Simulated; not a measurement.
Relaxation of TaRu

Computed with DFT r2SCAN, scalar-relativistic, plane waves, PAW. Run with 500 eV cutoff, 14×14×14 k-mesh, Gaussian smearing of 0.10 eV, no spin polarisation.

What was changed: relaxed at 60 GPa.

Spin–orbit coupling is left out, which can shift energies with elements as heavy as these.

Other phases may be more stable at this pressure.

Command:

```bash
dft run input.yaml --threads 1 --pin off --max-ram 2560MiB --backend cpu --events-out ev --progress --plain --runs-dir out
```

Input:

```yaml
crystal:
  lattice:
    - [2.986602743, 0.0, 0.0]
    - [0.0, 2.986602743, 0.0]
    - [0.0, 0.0, 2.986602743]
  atoms:
    - { symbol: Ta, position: [0.5, 0.5, 0.5] }
    - { symbol: Ru, position: [0.0, 0.0, 0.0] }
basis:
  ecutwfc: 500
kpoints:
  mp_grid: { grid: [14, 14, 14] }
hamiltonian:
  xc: r2scan
scf:
  occupations: { method: gaussian, width: 0.1 }
output:
  forces: true
  stress: true
  eigenvalues: true
  write_density: true
  write_potential: true
  elf: true
  volumetric_format: npy
relax:
  adjacent_minimum: "off"
  f_tol: 0.008
  max_steps: 50
  cell: { stress_tol: 0.08, p_target: 60.0 }
```

F is the free energy. Steps run on the plane waves of an earlier cell, but the last one, and at times one on the way, on a freshly chosen basis, so a repeated geometry can differ a little in energy. The relaxation lowers the enthalpy F + PV at the target pressure, so F itself can rise.

Steps:

```csv
step,F − F(1) (eV),largest force component (eV/Å),V (Å³/atom),P (GPa)
1,0.0000,0.000,13.320,61.84
2,-0.1048,0.000,13.462,56.55
3,-0.0372,0.000,13.369,59.98
4,-0.0373,0.000,13.369,59.98
```

Relaxed structure:

```xyz
2
Lattice="2.9903 0.0000 0.0000 0.0000 2.9903 0.0000 0.0000 0.0000 2.9903" Properties=species:S:1:pos:R:3 pbc="T T T"
Ta    1.4951    1.4951    1.4951
Ru    0.0000    0.0000    0.0000
```

The structure is cubic, space group Pm-3m (No. 221). Conventional cell: a = 2.990 Å, b = 2.990 Å, c = 2.990 Å, α = 90.00°, β = 90.00°, γ = 90.00°. Ta (site symmetry m-3m) has 8 Ru at 2.59 Å as nearest neighbours. Ru (site symmetry m-3m) has 8 Ta at 2.59 Å as nearest neighbours.

The run converged. It took 28 s on 1 thread of Intel(R) Xeon(R) Platinum 8259CL CPU @ 2.50GHz (Skylake/Cascade Lake) (shared host), peak memory 0.51 GiB.